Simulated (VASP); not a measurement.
Here is a VASP 6.6.1 calculation.

The input INCAR:

```
PREC = Accurate
ENCUT = 520
EDIFF = 1E-8
ISMEAR = 0
SIGMA = 0.02
LREAL = F
LASPH = T
NELM = 80
ALGO = Normal
ISIF = 2
LWAVE = F
LCHARG = F
GGA = PS
LEPSILON = T
```

File KPOINTS:

```
Automatic mesh
0
Gamma
  3 3 5
```

Contents of POSCAR:

```
WO3
1.0
    7.2980000000      0.0000000000      0.0000000000
   -3.6490000000      6.3202533968      0.0000000000
    0.0000000000      0.0000000000      3.8990000000
W O
3 9
Direct
    0.0000000000      0.5000000000      0.0000000000
    0.5000000000      0.5000000000      0.0000000000
    0.5000000000      0.0000000000      0.0000000000
    0.4240000000      0.2120000000      0.0000000000
    0.2120000000      0.7880000000      0.0000000000
    0.7880000000      0.5760000000      0.0000000000
    0.5760000000      0.7880000000      0.0000000000
    0.7880000000      0.2120000000      0.0000000000
    0.2120000000      0.4240000000      0.0000000000
    0.0000000000      0.5000000000      0.5000000000
    0.5000000000      0.5000000000      0.5000000000
    0.5000000000      0.0000000000      0.5000000000
```

Potentials or basis: VASP PAW PBE potentials, release 64 (W_sv, O).

Command:

```bash
$ cat potpaw_PBE.64/W_sv/POTCAR potpaw_PBE.64/O/POTCAR > POTCAR
$ mpirun -np 1 vasp_std > vasp.out
```

**Question.** What does it give for the electronic dielectric tensor (diagonal)?

**Answer.** 8.20, 8.20, 13.26.

**Question.** What does it give for the Born charges (mean of the diagonal)?

**Answer.** W +13.48; O -4.22, -5.03 e.

**Question.** Predict the band gap on the k mesh.

**Answer.** 0.62 eV, indirect (least direct gap 1.43 eV).

Born effective charge tensors (e):
atom 1, W
```
13.88  2.68  0.00
 2.68 10.79  0.00
 0.00  0.00 15.76
```
atom 2, W
```
13.88 -2.68  0.00
-2.68 10.79  0.00
 0.00  0.00 15.76
```
atom 3, W
```
 9.25  0.00  0.00
 0.00 15.43  0.00
 0.00  0.00 15.76
```
atom 4, O
```
-3.27  3.45  0.00
 3.45 -7.25  0.00
 0.00  0.00 -2.14
```
atom 5, O
```
-3.27 -3.45  0.00
-3.45 -7.25  0.00
 0.00  0.00 -2.14
```
atom 6, O
```
-9.25  0.00  0.00
 0.00 -1.28  0.00
 0.00  0.00 -2.14
```
atom 7, O
```
-3.27  3.45  0.00
 3.45 -7.25  0.00
 0.00  0.00 -2.14
```
atom 8, O
```
-3.27 -3.45  0.00
-3.45 -7.25  0.00
 0.00  0.00 -2.14
```
atom 9, O
```
-9.25  0.00  0.00
 0.00 -1.28  0.00
 0.00  0.00 -2.14
```
atom 10, O
```
 -2.03  -0.38   0.00
 -0.38  -1.59   0.00
  0.00   0.00 -11.47
```
atom 11, O
```
 -2.03   0.38   0.00
  0.38  -1.59   0.00
  0.00   0.00 -11.47
```
atom 12, O
```
 -1.38   0.00   0.00
  0.00  -2.25   0.00
  0.00   0.00 -11.47
```

Caveat: the gap is small at this level, which inflates the dielectric constant; spin-orbit coupling is left out, which moves the levels of the heavy elements; an odd mesh through Γ misses points on the zone boundary, where band edges often lie. As with any semilocal functional, this PBEsol gap is likely too small.

Cost: the VASP run behind this (12 atoms in its input) took 11 min of wall time on one MPI rank of Intel Xeon 6975P-C (Granite Rapids). The host was shared with other jobs.
